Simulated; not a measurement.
The calculation used an electronic-structure code, DFT PBE, scalar-relativistic, plane waves, PAW. All cells share a 420 eV cutoff and Γ-centred k meshes spaced at most about 0.3 Å⁻¹ (about 0.25 or finer for metals, 2π included). No spin polarisation.

Each guess is relaxed in cell and atoms at zero pressure, on a coarse mesh first where it starts far from rest and then on a converged one. The steps can't lower the symmetry of the start, but it can rise. Energies are static (0 K, no zero-point motion).

Two unrelaxed guesses for ScCu:

A.

```yaml
crystal:
  lattice:
    - [3.31823, 0.00000, 0.00000]
    - [-1.65911, 2.87367, 0.00000]
    - [0.00000, 0.00000, 7.01748]
  atoms:
    - { symbol: Sc, position: [0.00000, 0.00000, 0.24323] }
    - { symbol: Sc, position: [0.00000, 0.00000, 0.75677] }
    - { symbol: Cu, position: [0.33333, 0.66667, 0.33468] }
    - { symbol: Cu, position: [0.33333, 0.66667, 0.66532] }
```

B.

```yaml
crystal:
  lattice:
    - [0.00000, 2.59897, 2.59897]
    - [2.59897, 0.00000, 2.59897]
    - [2.59897, 2.59897, 0.00000]
  atoms:
    - { symbol: Sc, position: [0.00000, 0.00000, 0.00000] }
    - { symbol: Cu, position: [0.75000, 0.75000, 0.75000] }
```

Question: Do they relax into the same structure? If not, which is lower?

Answer: No. A ends lower, by 293 meV/atom. A: P-6m2 at 16.7 Å³/atom → P-6m2 at 19.6 Å³/atom; B: F-43m at 17.6 Å³/atom → F-43m (zinc blende type) at 25.1 Å³/atom. Counting all near atoms (those within 1.25 times the shortest distance at each site; a plus sign parts nearer from farther groups), the end of A has Sc 3+7, Cu 1+3 and the end of B has Sc 4, Cu 4. End of A. Conventional cell: a = 3.081 Å, c = 9.541 Å. Sc has 3 Cu at 2.70 Å and 7 Sc at 3.03–3.08 Å; around Cu lie 1 Cu at 2.44 Å, 3 Sc at 2.70 Å and 6 Cu at 3.08 Å. End of B. Conventional cell: a = 5.856 Å. Around Sc lie 4 Cu at 2.54 Å; Cu is surrounded by 4 Sc at 2.54 Å.

Ends held by symmetry can be saddle points. Neither end is the lowest form computed: that has the caesium chloride type, space group Pm-3m (No. 221), is reached from a cell as deposited in COD and lies 0.60 eV/atom below the better end. Even the lowest of the cells shown lies +0.32 eV/atom against the elements. Some types were kept out of the candidates beforehand, so the set may lack a known form.
